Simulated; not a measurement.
# NbP (I4_1md): from the listed cell to zero pressure

Aim: the volume at which the pressure of NbP (I4_1md) vanishes.

Computed with an electronic-structure code (DFT PBE, scalar-relativistic, plane waves, PAW, unless a step's input says otherwise).

**Measured values to compare with.**

“Conductance spectra of (Nb, Pb, In)/NbP -- superconductor/Weyl semimetal junctions”, 2019, arxiv:1908.07359 reports, for a bulk crystal of NbP: lattice constant a 3.33544 ± 0.00006 Å.

The results are compared with them further down.

### Step 1. The starting structure

It takes space group I4_1md (No. 109, tetragonal). Conventional cell: a = 3.350 Å, b = 3.350 Å, c = 11.480 Å, α = 90.00°, β = 90.00°, γ = 90.00°. Around Nb (site symmetry 2mm) lie 6 P at 2.55 Å. Around P (site symmetry 2mm) lie 6 Nb at 2.55 Å.

As a file:

```
CELL_PARAMETERS angstrom
-1.67492 1.67492 5.74011
1.67492 -1.67492 5.74011
1.67492 1.67492 -5.74011
ATOMIC_POSITIONS crystal
Nb 0.74988 0.74988 0.00000
Nb 0.49988 0.99988 0.50000
P 0.33275 0.33275 0.00000
P 0.08275 0.58275 0.50000
```

### Step 2. First run, at the start cell

input.yaml reads:

```yaml
crystal:
  lattice:
    - [-1.6749232544, 1.6749232544, 5.7401081759]
    - [1.6749232544, -1.6749232544, 5.7401081759]
    - [1.6749232544, 1.6749232544, -5.7401081759]
  atoms:
    - { symbol: Nb, position: [0.7498808, 0.7498808, 0.0] }
    - { symbol: Nb, position: [0.4998808, 0.9998808, 0.5] }
    - { symbol: P, position: [0.33274777, 0.33274777, 0.0] }
    - { symbol: P, position: [0.08274778, 0.58274778, 0.5] }
basis:
  ecutwfc: 420
  ecutrho_ratio: 4
kpoints:
  mp_grid: { grid: [16, 16, 16] }
hamiltonian:
  xc: pbe
  pseudopotentials: { kind: paw, frozen_core: stored }
scf:
  occupations: { method: gaussian, width: 0.05 }
output:
  forces: true
  stress: true
  eigenvalues: true
relax:
  f_tol: 0.01
  max_steps: 60
  cell: { stress_tol: 0.04 }
```

Command:

```bash
$ dft run input.yaml --threads 1 --pin off --max-ram 2560MiB --backend cpu --events-out ev --progress --plain --runs-dir out
```

The log of the run (excerpt; [...] marks lines left out):

```text
Warning: RAYON_NUM_THREADS=1 ignored (pool sized by the plan → 1); use --threads N
[...]
Pseudopotentials: kind: paw
Pseudopotential: Nb, paw, valence charge 13, recommended cutoff 420 eV (normal), Nb.paw
Pseudopotential: P, paw, valence charge 5, recommended cutoff 420 eV (normal), P.paw
Functional definition: PBE
[...]
Crystal: 4 atoms, lattice volume = 64.412 Å³
Basis set: ecut = 420 eV, 1231 PW (Γ), FFT grids on a1+a3, a2+a3, a3, exchange–correlation on 48×48×90 points (8 copies of the dense FFT grid, shifted against one another)
Bands: 22, of which v1, the nominal top of the filled ones, is band 18 counted from 1 (17 counted from 0)
Symmetry: 8 space group operations
Space group: I41md (ITA 109), of the structure as read, at distance tolerance 4.0e-5 Å
k-points: 349 of 4096 (time reversal used)
[...]
SCF iter   1: F=—  HF=-10620.070191 eV  |F-HF|=—  |Δ(HF+E_count)|=         —  Δρ=8.11e-3  dr2=3.04e-2  ethr=1.77e-3  ⟨swp⟩=6.0  Hψ=38789  notcnv=0
[...]
relax step   1: F+E_penalty+E_count = -10620.06942012 eV  Δ(F+E_penalty+E_count) = +0.000e0 eV  max|allowed force component| = 1.634e-2 eV/Å  Δτ_max = 0.0000 Å  P = -1.099 GPa  Ω = 64.412 Å³  (6 SCF iters, dr2 threshold 1.00e-7 eV, accepted)
[...]
SCF converged after 7 iterations
Free energy (F): -10620.071025 eV
[...]
E sigma→0 (E₀):  -10620.070729 eV
Entropy (-TS):   -0.000592 eV (-0.148 meV/atom)
Fermi energy:    14.960203 eV
[...]
--- Forces (eV/Å), atoms counted from 1 ---
  atom   1  Nb    -0.00000000     0.00000000     0.00004538
  atom   2  Nb     0.00000000     0.00000000     0.00004538
  atom   3  P     -0.00000000     0.00000000    -0.00004538
  atom   4  P      0.00000000    -0.00000000    -0.00004538
[...]
--- Stress (GPa, compression-positive) ---
       -0.011696       0.000000      -0.000000
        0.000000      -0.011696      -0.000000
       -0.000000       0.000000      -0.003935
  P = ⅓ Tr σ = -0.0091 GPa (-0.091 kbar)
--- Band table (eV; the first three rows and the last of 349) ---
[... band rows left out ...]
[...]
--- Relaxed structure (3 steps of the walk, 3 accepted, 1 SCFs on fresh bases) ---
  F+E_penalty+E_count = -10620.07102503 eV   max|allowed force component| = 4.538e-5 eV/Å   (the final SCF, on the basis selected at the relaxed cell)
  cell:  # Å, volume = 64.0144 Å³
    - [-1.6734142344933054, 1.6734142344933054, 5.714927386949271]
    - [1.6734142344933054, -1.6734142344933054, 5.714927386949271]
    - [1.6734142344933054, 1.6734142344933054, -5.714927386949271]
  atoms:
    - { symbol: Nb, position: [0.7500339380088603, 0.7500339380088603, -1.3528467955677581e-33] }
    - { symbol: Nb, position: [0.50003393800886, 1.00003393800886, 0.5] }
    - { symbol: P, position: [0.3325946369911398, 0.3325946369911399, 0.0] }
    - { symbol: P, position: [0.08259463699113981, 0.58259463699114, 0.5] }
```

It took 3.7 min on 1 thread of Intel Xeon Platinum 8259CL at 2.50GHz (Skylake/Cascade Lake), shared host; peak memory 0.77 GiB.

Step by step:

```tsv
step	energy from step 1 (meV/atom)	largest force component (eV/Å)	pressure (GPa)	volume (Å³/atom)
1	0.0	0.016	-1.10	16.103
2	-0.2	0.015	0.76	15.932
3	-0.4	0.000	-0.01	16.004
4	-0.4	0.000	-0.01	16.004
```

Step 1 is the start. Step 4 repeats the geometry before it on a plane-wave basis chosen anew for the final cell, which leaves the energy as it was. The run keeps the 8 symmetry operations that it found, so it can't reach a distortion that breaks them.

Read off: volume 16.004 Å³/atom, pressure -0.01 GPa, a metal on this mesh.

### Step 3. What came out

| quantity | value |
| --- | --- |
| volume | 16.004 Å³/atom |
| pressure | -0.01 GPa |
| conventional cell | a = 3.347 Å, b = 3.347 Å, c = 11.430 Å, α = 90.00°, β = 90.00°, γ = 90.00° |
| gap on the mesh | none (metal) |

What this shows: The volume went from 16.10 to 16.00 Å³/atom (-0.6 %), where 0.01 GPa is left. A measured lattice constant a of NbP is 3.33544 Å (“Conductance spectra of (Nb, Pb, In)/NbP -- superconductor/Weyl semimetal junctions”, 2019, arxiv:1908.07359); the calculated 3.347 Å misses it by +0.3 %. 2 values of this kind are on record (3.335 to 3.33544 Å); this one was drawn at random among those near their median, those with a stated uncertainty first. The calculation has no thermal expansion or zero-point motion.
